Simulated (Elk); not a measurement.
TlI under changes of volume

One of the cells (37.731 Å³/atom); the others are scaled copies at fixed shape and fractional positions:

```
Tl I
1.0
     4.22580    0.00000    0.00000
     0.00000    4.22580    0.00000
     0.00000    0.00000    4.22580
Tl I
1 1
Direct
  0.00000 0.00000 0.00000
  0.50000 0.50000 0.50000
```

* Program: Elk 11.2.3 (patched build)
* Functional: PBE
* Potentials or basis: APW+lo converged
* rgkmax: 10
* k mesh: 6 × 6 × 6
* Occupations: fermi-dirac, width 0.05 eV
* Spin: no spin polarisation

```tsv
volume (Å³/atom)	energy over the lowest point (meV/atom)	gap on the mesh (eV)
34.772	?	?
35.511	24.18	1.47
36.251	15.15	1.54
37.731	3.83	1.69
38.471	1.06	1.75
39.211	0.00	1.81
```

Question: What does the run at 34.772 Å³/atom give?

Answer: Energy over the lowest point 35.86 meV/atom; gap on the mesh 1.38 eV.

Worked out: A Birch-Murnaghan fit of order 3 (a polynomial in V^(-2/3)) to the other rows has its minimum at 39.35 Å³/atom, just outside them, with B0 = V·E''(V) = 17.1 GPa and B' = 4.6. It gives 35.77 meV/atom at 34.772 Å³/atom, against the run's 35.86. A straight line through the other rows of the gap, of slope 3.47 eV per unit of ln V, extrapolates to 1.40 eV, against the run's 1.38.

Energies are extrapolated to zero smearing.

Caveats: spin-orbit coupling is left out, which as a rule narrows the gap of such compounds by several tenths of an eV; some core charge leaks from the spheres.

A mesh can miss the band edges.

Time and hardware: 6 timed runs behind this (PBE equation of state; inputs of 2 atoms) needed 20 to 24 s of wall time each (median 21 s), on 4 threads of Arm Neoverse V2. Launch command: `OMP_NUM_THREADS=4 elk`. The hosts were shared, so the times are rough.
